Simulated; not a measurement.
# AlRh: bands on a fine mesh, and optics, part 2 of 2

Aim: levels on a fine mesh, and what follows from them: optical spectra of independent particles, band edges or the Fermi surface. Runs: cell and atoms relaxed (PAW); reference run (PAW and LAPW).

DFT PBEsol. Earlier steps stand in the parts before.

**4. Reference run, fine mesh, LAPW**

Input file input.yaml:

```yaml
crystal:
  lattice:
    - [2.97237541201, 0.0, 0.0]
    - [0.0, 2.97237541201, 0.0]
    - [0.0, 0.0, 2.97237541201]
  atoms:
    - { symbol: Al, position: [0.0, 0.0, 0.0] }
    - { symbol: Rh, position: [0.5, 0.5, 0.5] }
kpoints:
  mp_grid: { grid: [12, 12, 12] }
scf:
  occupations: { method: fermi_dirac, width: 0.08 }
hamiltonian:
  xc: pbesol
  pseudopotentials: { kind: all_electron, lapw: { basis_error: 0.001 } }
output:
  forces: true
  stress: true
  eigenvalues: true
  eigenstates:
    nscf_kmesh: { grid: [20, 20, 20] }
    de_dk: true
    e_range: [-14, 14]
  optics:
    e_range: [0, 30]
    de: 0.2
    sigma: 0.15
    bands: { spectra_wanted_up_to: 30 }
    nscf_kmesh: { grid: [20, 20, 20] }
    drude_damping: 0.2
checkpoint:
  write: ck
  write_wavefunctions: false
```

Command:

```console
$ dft run input.yaml --threads 1 --pin off --max-ram 3072MiB --backend cpu --events-out ev --progress --plain --runs-dir out
```

The log of the run:

```text
LAPW: plane waves up to 8.050 Å⁻¹, error target 1.0e-3 eV per atom; small_component_spin mean_spin; Al in spheres of 1.158 Å, 11 of its electrons in bands, Dirac shells []; Rh in spheres of 1.416 Å, 27 of its electrons in bands, Dirac shells [] (how accurate: hamiltonian.pseudopotentials.lapw.basis_error, Limitations)
Engine: dft
Pseudopotentials: kind: all_electron
Pseudopotential: Al, LAPW, valence charge 11, lapw/all_electron/scalar/gaussian/Al, Koelling and Harmon's equation, gaussian nucleus
Pseudopotential: Rh, LAPW, valence charge 27, lapw/all_electron/scalar/gaussian/Rh, Koelling and Harmon's equation, gaussian nucleus
Functional definition: PBEsol
  exchange = pbesol_x
  correlation = pbesol_c
Crystal: 2 atoms, lattice volume = 26.261 Å³
Basis set: ecut = 246.8727171342452 eV, 251 PW (Γ), exchange–correlation at level 2
Bands: 23, of which v1, the nominal top of the filled ones, is band 19 counted from 1 (18 counted from 0)
Symmetry: 48 space group operations
Space group: Pm-3m (ITA 221), of the structure as read, at distance tolerance 3.0e-5 Å
k-points: 84 of 1728
Non-local potential: Al, projectors of the file, none
Non-local potential: Rh, projectors of the file, none
Initial density: superposition of atomic densities (chi_scale 0.1, normalization cell, long waves kept (reshape's long-wave potential 0.00 eV rms))
Initial wavefunctions: plane waves of lowest kinetic energy (no species holds an atomic orbital)
Functional: x = pbesol(κ = 0.804, μ = 0.12345679012345678), c = pbesol(β = 0.046)
iter 1 solved again at ethr=4.49e-4 eV; its pass at ethr=1.00e-1 eV (dr2=1.70e-1 eV) is discarded
SCF iter   1: F=—  HF=-136720.498488 eV  |F-HF|=—  |Δ(HF+E_count)|=         —  Δρ=3.15e-2  dr2=1.72e-1  ethr=4.49e-4  ⟨swp⟩=2.7  Hψ=12923  notcnv=0
preconditioner: auto → none  [metal: Δε(μ)=0.087 eV  Ē_g=9.194 eV  σ=0.080 eV  W_gap=0.26  n_scr=6 (ndim 8)  ℏωp=25.1 eV  f_vac=0.000  D(μ)=0.47/eV (n_scr^D=0)  sad-step TF]
SCF iter   2: F=—  HF=-136720.397100 eV  |F-HF|=—  |Δ(HF+E_count)|=   1.01e-1  Δρ=3.17e-2  dr2=4.28e-1  ethr=4.49e-4  ⟨swp⟩=3.0  Hψ=6161  notcnv=0
SCF iter   3: F=—  HF=-136719.942857 eV  |F-HF|=—  |Δ(HF+E_count)|=   4.54e-1  Δρ=9.01e-3  dr2=1.74e-2  ethr=4.49e-4  ⟨swp⟩=2.1  Hψ=5383  notcnv=0
iter 4 solved again at ethr=2.07e-7 eV; its pass at ethr=4.57e-5 eV (dr2=7.86e-5 eV) is discarded
SCF iter   4: F=—  HF=-136719.928925 eV  |F-HF|=—  |Δ(HF+E_count)|=         —  Δρ=6.66e-4  dr2=8.06e-5  ethr=2.07e-7  ⟨swp⟩=2.5  Hψ=9595  notcnv=0
the basis was enlarged: its passes take 673.7 KiB over the memory plan, 1 of 1 planned eigensolver slots
SCF iter   5: F=—  HF=-136719.928852 eV  |F-HF|=—  |Δ(HF+E_count)|=   7.35e-5  Δρ=1.91e-4  dr2=5.22e-6  ethr=2.07e-7  ⟨swp⟩=2.0  Hψ=5491  notcnv=0
SCF iter   6: F=—  HF=-136719.928853 eV  |F-HF|=—  |Δ(HF+E_count)|=   1.13e-6  Δρ=2.35e-5  dr2=8.32e-8  ethr=1.37e-8  ⟨swp⟩=2.0  Hψ=5491  notcnv=0
SCF iter   7: F=—  HF=-136719.928853 eV  |F-HF|=—  |Δ(HF+E_count)|=   9.00e-8  Δρ=4.06e-6  dr2=3.85e-9  ethr=2.19e-10  ⟨swp⟩=2.0  Hψ=5492  notcnv=0
SCF iter   8: F=—  HF=-136719.928853 eV  |F-HF|=—  |Δ(HF+E_count)|=   1.57e-9  Δρ=3.71e-7  dr2=3.58e-11  ethr=1.01e-11  ⟨swp⟩=2.2  Hψ=5507  notcnv=0
SCF iter   9: F=-136719.928853 eV  HF=-136719.928853 eV  |F-HF|=5.82e-11  |Δ(HF+E_count)|=  1.75e-10  Δρ=2.36e-8  dr2=1.01e-13  ethr=4.07e-12 (applied; sched 1.00e-12)  ⟨swp⟩=2.0  Hψ=5491  notcnv=0
SCF 1 converged in 9 iterations: F = -136719.928853 eV  dr2 = 1.01e-13
NSCF: frozen V_eff on 286 k-points
NSCF: frozen V_eff on 286 k-points
SCF converged after 9 iterations
Free energy (F): -136719.928853 eV
Harris-Foulkes:  -136719.928853 eV  (|F-HF|=5.82e-11)
Internal energy: -136719.916591 eV  (E = F + TS)
E sigma→0 (E₀):  -136719.922722 eV
Entropy (-TS):   -0.012262 eV (-6.131 meV/atom)
Fermi energy:    19.433507 eV
--- Per-component energies (eV) ---
  E_band       = -3311.526854
  E_kinetic    = 142150.408694
  E_xc         = -4212.426564
  E_electrostatic = -274657.898720  (all electrons and nuclei)
  E_smearing   = -0.012262  (= −TS)
  E_closure    = 0.000000  (closes the sum)
  E_atoms      = -136705.516908  (free atoms, spherical and without spin; not in F)
  Σ components = -136719.928853   (vs F -136719.928853, Δ=0.00e0)
  Basis errors (estimates in eV, not in F): energy 2.8e-4 per atom: plane waves 2.4e-4 (1.2e-4 summed), levels above the bands 2.4e-39, relativity 1.0e-8, radial functions 3.9e-5, core shells 6.5e-8; eigenvalues (radial functions only) 2.3e-6; not estimated: angular momenta, meshes, grids; target (lapw.basis_error) 1.0e-3; muffin-tin radii Al 1.158 Å, Rh 1.416 Å
--- Forces (eV/Å), atoms counted from 1 ---
  atom   1  Al    -0.00000000     0.00000000    -0.00000000
  atom   2  Rh     0.00000000    -0.00000000     0.00000000
  max |Σ_I F_I| component: 1.93e-30 eV/Å
--- Stress (GPa, compression-positive) ---
        0.010103       0.000000       0.000000
        0.000000       0.010103       0.000000
        0.000000       0.000000       0.010103
  P = ⅓ Tr σ = 0.0101 GPa (0.101 kbar)
--- Band table (eV; the first three rows and the last of 84) ---
  k-point 0: bands = ["-277.5244", "-277.5244", "-277.4898", "-277.4898", "-277.4898", "-83.4687", "-59.3668", "-45.1463", "-45.1463", "-45.1463", "-27.2525", "-27.2525", "-27.2525", "8.5174", "14.3908", "14.3908", "17.7058", "17.7058", "17.7058", "24.4602", "24.4602", "24.4602", "29.0316"]
  k-point 1: bands = ["-277.5244", "-277.5244", "-277.4898", "-277.4898", "-277.4898", "-83.4686", "-59.3661", "-45.1468", "-45.1462", "-45.1462", "-27.2629", "-27.2517", "-27.2517", "8.6496", "14.4326", "14.4368", "17.5722", "17.5722", "17.7196", "23.7339", "24.7015", "24.7015", "28.7985"]
  k-point 2: bands = ["-277.5244", "-277.5244", "-277.4898", "-277.4898", "-277.4898", "-83.4685", "-59.3642", "-45.1481", "-45.1461", "-45.1461", "-27.2911", "-27.2494", "-27.2494", "9.0389", "14.5310", "14.5499", "17.2399", "17.2399", "17.7575", "22.3394", "25.3573", "25.3573", "28.1963"]
  k-point 83: bands = ["-277.5244", "-277.5244", "-277.4898", "-277.4898", "-277.4898", "-83.4670", "-59.3352", "-45.1525", "-45.1525", "-45.1525", "-27.3717", "-27.3717", "-27.3717", "13.4758", "13.4758", "13.4758", "18.9591", "18.9591", "21.2058", "22.2449", "22.2449", "22.2449", "26.1931"]
--- Fermi surface from the table of eigenstates, both spin states counted (twice the sheets' area in a run without spin) ---
  How far the three rows differ hints at the mesh's error and does not bound it.
  reading                E - E_F (eV)   area (Å⁻²)  resistivity times mean free path along x, y, z (Ω·m²), under one mean free path over the surface
  by tetrahedra                0.0356       17.914  1.7065e-15  1.7065e-15  1.7065e-15
  by the states' slopes        0.0195       17.434  1.7536e-15  1.7536e-15  1.7536e-15
  on every second point        0.0634       16.443  1.8593e-15  1.8593e-15  1.8593e-15
```

Wall time 2.4 min (1 thread of Arm Neoverse V1, shared host); peak memory 0.46 GiB.

Dielectric function (mesh 20×20×20, lines of 0.15 eV; the Drude term is formed anew from the plasma energy of the Fermi-surface sheets, so it departs from the program's file; smoothed further over energy, so single values depart from the program's file; independent particles, no excitons); n, R and the loss function are for light polarised along x:

| E (eV) | Re εxx | Im εxx | n | R | loss |
| --- | --- | --- | --- | --- | --- |
| 1.0 | -5.85 | 25.50 | 3.19 | 0.620 | 0.037 |
| 2.2 | 1.53 | 14.56 | 2.84 | 0.467 | 0.068 |
| 3.4 | 1.08 | 10.52 | 2.41 | 0.411 | 0.094 |
| 4.6 | 0.72 | 5.95 | 1.83 | 0.312 | 0.166 |
| 5.8 | 5.21 | 5.93 | 2.56 | 0.269 | 0.095 |
| 7.0 | 2.77 | 7.47 | 2.32 | 0.319 | 0.118 |
| 8.2 | 1.91 | 8.52 | 2.31 | 0.357 | 0.112 |
| 9.4 | -1.11 | 7.78 | 1.84 | 0.414 | 0.126 |
| 10.6 | -2.67 | 5.17 | 1.25 | 0.462 | 0.153 |
| 11.8 | -2.55 | 3.31 | 0.90 | 0.483 | 0.190 |
| 13.0 | -2.07 | 2.22 | 0.69 | 0.487 | 0.241 |
| 14.2 | -1.16 | 1.70 | 0.67 | 0.391 | 0.401 |
| 15.4 | -1.00 | 1.39 | 0.60 | 0.389 | 0.473 |
| 16.6 | -0.60 | 1.13 | 0.58 | 0.324 | 0.687 |
| 17.8 | -0.39 | 0.86 | 0.53 | 0.299 | 0.962 |
| 19.0 | -0.01 | 0.85 | 0.65 | 0.177 | 1.177 |
| 20.2 | 0.00 | 0.88 | 0.66 | 0.173 | 1.131 |
| 21.4 | -0.13 | 0.91 | 0.63 | 0.210 | 1.073 |
| 22.6 | 0.09 | 0.53 | 0.56 | 0.159 | 1.840 |
| 23.8 | 0.27 | 0.63 | 0.69 | 0.100 | 1.342 |
| 25.0 | 0.30 | 0.52 | 0.67 | 0.088 | 1.440 |
| 26.2 | 0.42 | 0.52 | 0.74 | 0.062 | 1.171 |
| 27.4 | 0.45 | 0.43 | 0.73 | 0.051 | 1.108 |
| 28.6 | 0.50 | 0.48 | 0.77 | 0.045 | 0.991 |
| 29.8 | 0.54 | 0.46 | 0.79 | 0.039 | 0.917 |

Sheets of the Fermi surface:

| spin | band | filled share of the zone | states (1/eV/cell) | mean speed (10⁶ m/s) | area (1/Å²) |
| --- | --- | --- | --- | --- | --- |
| both | 19 | 0.943 | 0.104 | 1.16 | 3.75 |
| both | 20 | 0.057 | 0.360 | 0.45 | 5.04 |

**5. All runs together**

| run | mesh | states at the Fermi level (1/eV/atom) | plasma energy x, y, z (eV) | mean speed (10⁶ m/s) |
| --- | --- | --- | --- | --- |
| reference run, PAW | 20×20×20 | 0.23 | 4.78, 4.78, 4.78 | 0.61 |
| reference run, LAPW | 20×20×20 | 0.23 | 4.78, 4.78, 4.78 | 0.61 |

**6. Summary of results**

The summary covers parts 1 to 2.

| quantity | value |
| --- | --- |
| states at the Fermi level (PAW) | 0.23 per eV and atom |
| bare Sommerfeld coefficient | 0.55 mJ/(K² mol of atoms) |
| plasma energy (x, y, z) | 4.8, 4.8, 4.8 eV |
| peak of the loss function along x | 22.5 eV |

In words: It is a metal with 2 bands crossing the Fermi level, 0.23 states per eV and atom there and a mean speed of 0.61 × 10⁶ m/s. These are bare band values on this mesh, without coupling to phonons. The spectra hold no excitons and no local fields. Cautions: frozen-core PAW files fitted under PBE, their cores solved anew for the functional of the run; these sums move with the mesh, by several per cent and more for small sheets.
